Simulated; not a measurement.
Y:

```
Y
1.0
     3.64254    0.00000    0.00000
    -1.82127    3.15454    0.00000
     0.00000    0.00000   11.84413
Y
4
Direct
  0.66667 0.33333 0.75000
  0.00000 0.00000 0.50000
  0.33333 0.66667 0.25000
  0.00000 0.00000 0.00000
```

Base run:

```yaml
Program: an electronic-structure code
Functional: LDA
Potentials_or_basis: all-electron LAPW, scalar-relativistic
Cutoff: 118 eV (chosen from the basis error)
Basis_error_allowed: 0.002 eV/atom
k_mesh: 8 × 8 × 3
Occupations: fermi-dirac, width 0.05 eV
Spin: no spin polarisation
```

Its results: pressure -5.2 GPa.

Q: After a change of settings the same cell gave: pressure -0.9 GPa. Which change was it?
A. functional from LDA to PBE
B. functional from LDA to PBEsol
C. functional from LDA to r2SCAN

A: C.

Timing: 4 timed runs behind this (inputs of 4 atoms) took 12 to 15 s of wall time each, on 2 threads of AMD EPYC 7R13 (Zen 3). The hosts were shared with other jobs. The program was a development build.
